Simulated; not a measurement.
## La₂TeO₂, settings compared

The input file (plane waves):

```yaml
crystal:
  lattice:
    - [0.0, 4.161679, 0.0]
    - [4.161679, 0.0, 0.0]
    - [2.08084, 2.08084, -6.609269]
  atoms:
    - { symbol: Te, position: [0.0, 0.0, 0.0] }
    - { symbol: O, position: [0.25, 0.75, 0.5] }
    - { symbol: O, position: [0.75, 0.25, 0.5] }
    - { symbol: La, position: [0.34175, 0.34175, 0.3165] }
    - { symbol: La, position: [0.65825, 0.65825, 0.6835] }
  symmetry: { tolerance: 0.0003 }
kpoints:
  mp_grid: { grid: [5, 5, 5], shift: [0, 0, 0] }
magnetization:
  spin_polarized: false
scf:
  occupations: { method: gaussian, width: 0.0264 }
hamiltonian:
  pseudopotentials: { kind: paw }
  xc: pbe
basis:
  ecutwfc: 420
output:
  forces: true
  stress: true
  eigenvalues: true
```

The command:

```bash
dft run input.yaml --threads 1 --pin off --max-ram 2560MiB --backend cpu --events-out ev --progress --plain --runs-dir out
```

Origin of the cell: a database entry, scaled a little.

Output of this run (shortened):

```
Pseudopotentials: kind: paw
Pseudopotential: Te, paw, valence charge 16, recommended cutoff 420 eV (normal), Te.paw
Pseudopotential: O, paw, valence charge 6, recommended cutoff 420 eV (normal), O.paw
Pseudopotential: La, paw, valence charge 11, recommended cutoff 420 eV (normal), La.paw
Functional definition: PBE
  exchange = pbe_x(kappa = kappa, mu = beta*pi^2/3)
  correlation = pbe_c(beta = beta)
Crystal: 5 atoms, lattice volume = 114.470 Å³
Basis set: ecut = 420 eV, 2211 PW (Γ), exchange–correlation on 60×60×100 points (8 copies of the dense FFT grid, shifted against one another)
Bands: 30, of which v1, the nominal top of the filled ones, is band 25 counted from 1 (24 counted from 0)
Symmetry: 16 space group operations
Space group: I4/mmm (ITA 139), of the structure as read, at distance tolerance 1.5e-3 Å
[… 7 lines left out …]
Initial density: superposition of atomic densities (neutral atoms: chi_scale 0, normalization atom), corrected by the library's trained network
Functional: x = pbe(κ = 0.804, μ = 0.219515), c = pbe(β = 0.066725)
SCF iter   1: F=—  HF=-20625.056637 eV  Δρ=2.49e-3  dr2=4.26e-3
SCF iter   2: F=—  HF=-20625.058745 eV  Δρ=1.39e-3  dr2=1.42e-3  defer=15
SCF iter   3: F=—  HF=-20625.060280 eV  Δρ=2.47e-4  dr2=9.59e-5
SCF iter   4: F=—  HF=-20625.060255 eV  Δρ=1.05e-4  dr2=2.01e-5
SCF iter   5: F=—  HF=-20625.060264 eV  Δρ=3.64e-5  dr2=1.68e-6
SCF iter   6: F=—  HF=-20625.060264 eV  Δρ=4.47e-5  dr2=2.08e-6
SCF iter   7: F=-20625.060264 eV  HF=-20625.060264 eV  Δρ=4.54e-6  dr2=2.02e-8
SCF 1 converged in 7 iterations: F = -20625.060264 eV  dr2 = 2.02e-8
SCF converged after 7 iterations
Free energy (F): -20625.060264 eV
Harris-Foulkes:  -20625.060264 eV  (|F-HF|=5.29e-9)
Internal energy: -20625.060264 eV  (E = F + TS)
E sigma→0 (E₀):  -20625.060264 eV
Fermi energy:    10.882017 eV
--- Per-component energies (eV) ---
  E_band       = -302.181129
  E_kinetic    = 914.298502
  E_local      = -2640.138777  (includes V_loc(G=0)·N_el)
  E_nonlocal   = -21.222239
  E_hartree    = 1307.871044
  E_xc         = -552.093332
  E_vxc        = -589.586629  (∫ρ·V_xc dr)
  E_paw        = -15813.146781  (= ΣΔE_a)
  E_vpaw       = -581.282869  (= ΣTr[D̂ρ^β])
  E_aug_tail   = 0.004678  (compensation charges beyond the density's cutoff)
  E_ewald      = -3820.633359
  E_smearing   = -0.000000  (= −TS)
  Σ components = -20625.060264   (vs F -20625.060264, Δ=0.00e0)
--- Forces (eV/Å), atoms counted from 1 ---
  atom   1  Te     0.000000    -0.000000     0.000000
  atom   2  O      0.000000    -0.000000     0.000000
  atom   3  O     -0.000000     0.000000    -0.000000
  atom   4  La     0.000000     0.000000    -0.390191
  atom   5  La    -0.000000    -0.000000     0.390191
  max |Σ_I F_I| component: 1.11e-16 eV/Å
--- Stress (GPa, compression-positive) ---
       -1.808487       0.000000      -0.000000
        0.000000      -1.808487      -0.000000
       -0.000000      -0.000000      -1.097805
  P = ⅓ Tr σ = -1.5716 GPa (-15.716 kbar)
```

The same input was run again with these changes:

1. `scf.convergence.dr2_threshold` default → 1.0e-11
2. `kpoints.mp_grid.grid` [5, 5, 5] → [2, 2, 2]
3. `basis.ecutwfc` 420 → "250 eV"; `scf.lower_state_search` default → "off"; `scf.convergence.dr2_threshold` default → 1.0e-08
4. `scf.n_extra_bands` default → 4

```tsv
run	end	SCF iterations	P (GPa)	max force component (eV/Å)	moment (μB)	ΔE(σ→0) (meV/atom)
base	converged	7	-1.57	0.390	–	0
1	converged	10	-1.57	0.390	–	0.00
2	converged	7	-0.63	0.287	–	105.95
3	converged	8	-0.65	0.127	–	1025.26
4	converged	7	-1.57	0.390	–	0.00
```

Energies are compared only where functional, datasets, charge and starting cell are the same.

Not properties of the system: run 2 (too coarse or loose: `kpoints.mp_grid.grid` = [2, 2, 2]), run 3 (too coarse or loose: `basis.ecutwfc` = "250 eV").

Caveats of the base run: no spin-orbit coupling, though heavy elements are present.

Run 3: the cutoff lies below the datasets' advice.

The base run took 4.2 s of wall time on 1 CPU thread(s) of a shared host, from the program's own first density.
